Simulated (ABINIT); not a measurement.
Runs of ABINIT 10.8.3 (patched build) on HfN. Symmetry: Fm-3m, No. 225, cubic system. Conventional cell: a = 4.512 Å, b = 4.512 Å, c = 4.512 Å, α = 90.00°, β = 90.00°, γ = 90.00°. Hf (site symmetry m-3m) has 6 N at 2.26 Å as nearest neighbours. N (site symmetry m-3m) has 6 Hf at 2.26 Å as nearest neighbours. 

```csv
task,level,potentials or basis,cell,k mesh,cutoff (eV),cell freedom (optcell),optimiser (ionmov),cutoff smearing ecutsm (Ha),force stop (Ha/bohr),stop of the response cycle (tolvrs),gap on the mesh (eV),pressure (GPa),relaxed volume (Å³/atom)
relaxation of cell and atoms,PBEsol,PseudoDojo NC SR PBEsol v0.4.1 standard,relaxed,8 × 8 × 8,1143,2,2,0.5,2e-05,-,none,0.0,11.38
phonons at a zone-boundary q,PBEsol,PseudoDojo NC SR PBEsol v0.4.1 standard,as given,"6 × 6 × 6, with 4 shifts",980,-,-,-,-,1e-10,-,(b),-
optical spectrum,LDA,PseudoDojo NC SR LDA v0.4.1 standard,cell relaxed at zero pressure by an earlier run,"6 × 6 × 6, with 4 shifts",1143,-,-,0.5,-,-,-,-0.4,-
single point,PBEsol,PseudoDojo NC SR PBEsol v0.4.1 standard,cell relaxed,8 × 8 × 8,1143,-,-,-,-,-,none,0.0,-
relaxation of cell and atoms,LDA,PseudoDojo NC SR LDA v0.4.1 standard,relaxed,8 × 8 × 8,1143,2,2,0.5,2e-05,-,none,0.0,11.00
single point,LDA,PseudoDojo NC SR LDA v0.4.1 standard,cell relaxed,8 × 8 × 8,1143,-,-,-,-,-,none,0.0,-
phonons,PBEsol,PseudoDojo NC SR PBEsol v0.4.1 standard,cell relaxed at zero pressure by an earlier run,"6 × 6 × 6, with 4 shifts",1143,-,-,0.5,-,1e-08,-,(a),-
```

Alike in all rows: no spin polarisation; smearing fermi-dirac 0.05 eV.

Estimate the missing entries.

(a) -0.3; (b) -3.3.

Caveats: the cutoff is short for stress, so the pressure is rough (some runs); the intraband (Drude) term is left out (some runs); spectra need much finer meshes, so this one isn't converged (some runs); independent-particle spectra lack excitons (some runs).

A k mesh can miss the band edges, and the runs leave out spin-orbit coupling on Hf.

A gap of «none» marks a metal or a gap under the smearing width.

Runs at the PBE level aren't shown here.

Cost: 7 timed runs behind this needed 8.7 s to 5.7 min of wall time each (median 71 s), on 1 to 4 threads or MPI ranks of Arm Neoverse V1 or Arm Neoverse V2. Among them: PBEsol single point (2 atoms), 8.7 s on 4 MPI ranks; LDA single point (2 atoms), 20 s on one thread; PBEsol cell relaxation (2 atoms), 28 s on 4 MPI ranks; LDA cell relaxation (2 atoms), 89 s on one thread; PBEsol phonon run, 4.6 min on one thread. Launch command of the longest: `mpirun --bind-to none -np 4 abinit run.abi > log 2>&1`. This isn't a like-for-like benchmark. The hosts were shared with other jobs, which can slow a run.
